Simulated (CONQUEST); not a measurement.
Crystal: AlSn.

```
Sn Al
1.0
     3.30685    0.00000    0.00000
     0.00000    4.19811    0.00000
     0.00000    0.00000    7.27133
Sn Al
2 2
Direct
  0.50000 0.00000 0.33333
  0.50000 0.50000 0.83333
  0.00000 0.00000 0.00000
  0.00000 0.50000 0.50000
```

The cell comes from a database or a generator and needn't be the stable form of this composition.

```yaml
Program: CONQUEST 1.3
Task: single point
Functional: PBEsol
Potentials_or_basis: PseudoDojo NC PBEsol, DZP, grid cutoff 120 Ha
k_mesh: 8 × 6 × 4
Occupations: fermi-dirac, width 0.05 eV
Spin: no spin polarisation
```

On this cell: pressure -1.2 GPa; largest force 0.053 eV/Å; band gap on the k mesh none (metal or under the smearing width).

The same run follows on a disturbed copy (atoms moved at random, drawn with an rms of 0.05 Å):

```
Sn Al
1.0
     3.30685    0.00000    0.00000
     0.00000    4.19811    0.00000
     0.00000    0.00000    7.27133
Sn Al
2 2
Direct
  0.49587 0.49486 0.83427
  0.49587 0.99486 0.33427
  0.99455 0.00145 0.99718
  0.99455 0.50145 0.49718
```

Q: What changes?

A: The energy (extrapolated to zero smearing) moves by +0.2 meV/atom; pressure -1.2 GPa; largest force 0.096 eV/Å; band gap on the k mesh none (metal or under the smearing width).

Forces on the atoms (eV/Å):
```
Sn  -0.008  0.077 -0.037
Sn  -0.008  0.077 -0.037
Al   0.010 -0.088  0.038
Al   0.010 -0.088  0.038
```

Stress tensor (GPa, compression positive):
```
-0.62  0.00  0.00
 0.00 -1.32 -0.39
 0.00 -0.39 -1.70
```

The forces don't sum to zero, so they hold noise of the program's grid.

Caveats: the box holds several primitive cells, so bands are folded and the points are those of the box's own zone; the basis of atomic orbitals isn't converged, which shifts pressures, moduli and gaps.

Timing: of two timed runs behind this (PBEsol single point), the shorter needed 65 s of wall time and the longer 79 s, on one thread of AMD EPYC 7R43 (Zen 3). Launch command: `OMP_NUM_THREADS=1 Conquest`. The hosts were shared with other jobs, which can slow a run.
